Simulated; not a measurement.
# isostructural SrVO3, SrCrO3, SrFeO3: a table of trends

With the program, Python API.

The cells in order, each with its output:

**Cell 1**
```python
import dft as az
import numpy as np
from tabulate import tabulate


def compute(name, crystal):
    calc = crystal.calculation()
    calc = calc.functional(az.Functional.PBESOL, dispersion="D4")
    calc = calc.basis(260, density_ratio=8)
    calc = calc.accuracy("medium").scf(max_iterations=80, extra_bands=12)
    calc = calc.kpoints(spacing=0.26).occupations("gaussian", width=0.05)
    calc = calc.spin("collinear")
    calc = calc.stress()
    calc = calc.band_table()
    return calc.run()
```

**Cell 2**
```python
def volume_per_atom(outcome):
    return abs(np.linalg.det(outcome.lattice.cell_ang)) / len(outcome.lattice.sites)
```

**Cell 3**
```python
def pressure_gpa(outcome):
    return float(np.trace(outcome.report["stress_gpa"]) / 3)

phases = {}
srvo3 = (
    az.Lattice.cubic(3.8409)
    .space_group(221)
    .atom("Sr", (0.5, 0.5, 0.5))
    .atom("V", (0.0, 0.0, 0.0))
    .atom("O", (0.5, 0.0, 0.0))
    .moments(V=1.5)
)
phases["SrVO3"] = srvo3
srcro3 = (
    az.Lattice.from_parameters(3.893204, 3.893204, 3.893204, alpha=90.0, beta=90.0, gamma=90.0)
    .atom("Sr", (0.5, 0.5, 0.5))
    .atom("Cr", (0.0, 0.0, 0.0))
    .atom("O", (0.5, 0.0, 0.0))
    .atom("O", (0.0, 0.5, 0.0))
    .atom("O", (0.0, 0.0, 0.5))
    .moments(Cr=3.0)
)
phases["SrCrO3"] = srcro3
srfeo3 = (
    az.Lattice.from_parameters(3.828814, 3.828814, 3.828814, alpha=90.0, beta=90.0, gamma=90.0)
    .atom("Sr", (0.0, 0.0, 0.0))
    .atom("Fe", (0.5, 0.5, 0.5))
    .atom("O", (0.0, 0.5, 0.5))
    .atom("O", (0.5, 0.0, 0.5))
    .atom("O", (0.5, 0.5, 0.0))
    .moments(Fe=3.5)
)
phases["SrFeO3"] = srfeo3
```

**Cell 4**
```python
done = {}
for name, crystal in phases.items():
    done[name] = compute(name, crystal)
    print(f"{name}: {done[name].report['energy_sigma0_ev']:.4f} eV, {len(done[name].lattice.sites)} atoms")
```
Output:
```text
DeckWarning: basis.ecutwfc = 260 eV is below the records' recommended 420 eV, and the density's cutoff is lower with it unless basis.ecutrho_ratio is high enough to keep the records' density cutoff: compare with a run at a higher cutoff
RunWarning: the starting moments were not kept: the SCF closed with an absolute magnetisation of 9.6e-2 μB, where they sum to 1.5 μB in size (1 site). That is at most 0.1 of that sum. The system's moment may be that small; this SCF shows only that its start led to no larger one. To try another start: change the [...]
SrVO3: -8062.3288 eV, 5 atoms
SrCrO3: -8523.6220 eV, 5 atoms
SrFeO3: -9620.8806 eV, 5 atoms
```

**Cell 5**
```python
rows = [(name, volume_per_atom(o), pressure_gpa(o), abs(o.report["magnetization_mub"])) for name, o in done.items()]
print(tabulate(rows, headers=["compound", "V (A^3/atom)", "P (GPa)", "M (muB/cell)"], floatfmt=".4f", tablefmt="plain"))
```
Output:
```text
compound      V (A^3/atom)    P (GPa)    M (muB/cell)
SrVO3              11.3326   -10.7030          0.0906
SrCrO3             11.8019   -20.5373          1.9878
SrFeO3             11.2259   -10.0552          3.8083
```

The settings weren't tested for convergence. The cutoff lies under the one recommended for these potentials. The SCF didn't keep the moments it started from (some shrank, vanished or turned); what is printed is the state reached. Under the recommended cutoff a pressure can be off by several GPa, even in sign. Dispersion corrections can be off by several per cent in the lattices of metals, and by several GPa in the pressure at a fixed cell. Pressure is positive in compression. The meshes are coarse for the metals among these phases, whose energies can be off by up to 40 meV an atom. Without a Hubbard U or exact exchange, semilocal functionals often make such 3d compounds metallic or too weakly gapped. The cells come from databases of deposited and of computed structures, and not all need be stable phases. Warnings are shown shortened and without file and line. Members taken from a database of computed cells needn't be known phases. Magnetic phases start from parallel moments and may not end in their lowest magnetic state. Run time: 5.2 s on 1 thread of AMD EPYC 9R45 96-Core Processor (Zen 5), with other jobs on the host, peak memory 0.45 GiB.
